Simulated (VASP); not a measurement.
Set up this calculation in VASP 6.6.1, as the native input.

```yaml
Task: single point
Functional: PBE
Potentials_or_basis: VASP PAW PBE potentials, release 64 (Pd)
Cutoff: 520 eV
k_mesh: 24 × 24 × 24
Occupations: gaussian, width 0.15 eV
Spin: no spin polarisation
Dipole_correction: no
Further_INCAR_settings: ALGO = Fast; EDIFF = 1e-07; NBANDS = 11
```

The structure of Pd lies in POSCAR:

```
Pd
1.0
    0.4740784015      2.2085115776      2.2085115776
    2.2085115776      0.4740784015      2.2085115776
    2.2085115776      2.2085115776      0.4740784015
Pd
1
Direct
    0.0000000000      0.0000000000      0.0000000000
```

This isn't the form of Pd at room conditions, which is fcc.

One way to write it, as run:

INCAR

```
  PREC = Accurate
  ENCUT = 520
  EDIFF = 1E-7
  ISMEAR = 0
  SIGMA = 0.15
  LREAL = False
  LASPH = True
  NELM = 100
  ALGO = Fast
  ISIF = 2
  LWAVE = False
  LCHARG = False
  GGA = PE
  NBANDS = 11
```

KPOINTS

```
Automatic mesh
0
Gamma
  24 24 24
```

Potentials or basis: VASP PAW PBE potentials, release 64 (Pd).

Launch:

```bash
$ cat potpaw_PBE.64/Pd/POTCAR > POTCAR
$ mpirun -np 1 vasp_std > vasp.out
```

Results of the run:

| Quantity | Value |
| --- | --- |
| Pressure | 39.1 GPa |
| Band gap on the k mesh | none (metal or under the smearing width) |

Caveat: the pressure on the cell as given is tens of GPa.

Wall time 11 min on 1 thread of AMD EPYC 7R43 64-Core Processor (Zen 3) (shared host), peak memory 0.29 GiB.
